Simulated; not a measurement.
**Band edges of Li3Sb (Fm-3m)**

```yaml
crystal:
  lattice:
    - [0.00000, 3.24434, 3.24434]
    - [3.24434, 0.00000, 3.24434]
    - [3.24434, 3.24434, 0.00000]
  atoms:
    - { symbol: Li, position: [0.25000, 0.25000, 0.25000] }
    - { symbol: Li, position: [0.75000, 0.75000, 0.75000] }
    - { symbol: Li, position: [0.50000, 0.50000, 0.50000] }
    - { symbol: Sb, position: [0.00000, 0.00000, 0.00000] }
```

The conventional cell has a = 6.489 Å, b = 6.489 Å, c = 6.489 Å, α = 90.00°, β = 90.00°, γ = 90.00°. Li (atom 1) is surrounded by 4 Li at 2.81 Å and 4 Sb at 2.81 Å. Li (atom 3) is surrounded by 8 Li at 2.81 Å. Sb (atom 4) has 8 Li at 2.81 Å as nearest neighbours.

Unless marked otherwise, the numbers come from PBEsol, all-electron LAPW, with spin-orbit coupling. k mesh 6×6×6, fixed occupations, basis error target 1 meV/atom. The cell was relaxed by PAW under this functional.

Extrema are searched on a 8×8×8 mesh and refined by Newton steps; masses come from band slopes 0.005 Å⁻¹ away, 1/m* = (1/ħ²) d²E/dk², negative for holes (the finite step makes the lightest masses up to about 3 % heavy). k is in units of the reciprocal vectors.

Question: Where are the band edges, and is the gap direct?

Answer: The valence maximum lies at Gamma (0.000, 0.000, 0.000) and the conduction minimum at X (0.000, -0.500, -0.500), so the Kohn-Sham gap of 0.518 eV is indirect; the least direct gap on the mesh is 2.236 eV.

Question: What are the electron masses at the edge?

Answer: The principal masses are 0.282, 0.282, 0.807 mₑ. One valley has a density-of-states mass (m₁m₂m₃)^(1/3) = 0.401; 3 valleys give N^(2/3) times that, 0.834; the direction-averaged conductivity mass 3/Σ(1/mᵢ) is 0.361 mₑ.

Question: Several bands lie at or near the hole edge, or its surface isn't an ellipsoid. What are the masses by direction?

Answer: 

| direction | branch from the edge (spin pairs averaged) | its level at the point (eV from the edge) | m*/mₑ |
| --- | --- | --- | --- |
| 100 | 1 | 0.000 | -0.267 |
| 100 | 2 | 0.000 | -0.222 |
| 100 | 3 | -0.649 | -0.329 |
| 110 | 1 | 0.000 | -0.653 |
| 110 | 2 | 0.000 | -0.149 |
| 110 | 3 | -0.649 | -0.329 |
| 111 | 1 | 0.000 | -0.877 |
| 111 | 2 | 0.000 | -0.141 |
| 111 | 3 | -0.649 | -0.329 |
| 11-2 | 1 | 0.000 | -0.652 |
| 11-2 | 2 | 0.000 | -0.149 |
| 11-2 | 3 | -0.649 | -0.329 |

Question: What electronic dielectric constant and refractive index follow from the same bands (independent particles)?

Answer: ε∞ = (11.39, 11.39, 11.39), so n ≈ √ε∞ = 3.38 (mean over directions) well under the gap and the normal reflectivity is ((n − 1)/(n + 1))² = 0.295. Local fields, left out here, lower ε∞ by several per cent.

Question: What gap does PAW give in the same cell?

Answer: 0.518 eV, 0 meV from the LAPW value.

Question: What does spin-orbit coupling change?

Answer: The gap goes from 0.712 to 0.518 eV. The valence levels at the maximum lie at 0.000, 0.000, -0.649 eV (pairs).

Caveats: semilocal gaps are low, and what follows the gap (onsets, screening, light masses) shifts with it; the frozen-core PAW files of the compared runs were fitted under PBE, their cores solved anew for this functional.

Cost: 4 timed runs behind this (inputs of 4 atoms) took 6.4 s to 2.3 min of wall time each, on 2 threads of Arm Neoverse V1. For example: PBEsol band structure with spin-orbit coupling, 2.3 min. Launch command: `dft run input.yaml --threads 2 --pin off --max-ram 6144MiB --backend cpu --events-out ev --progress --plain --runs-dir out`. The hosts were shared, so the times are rough. The program was a development build.
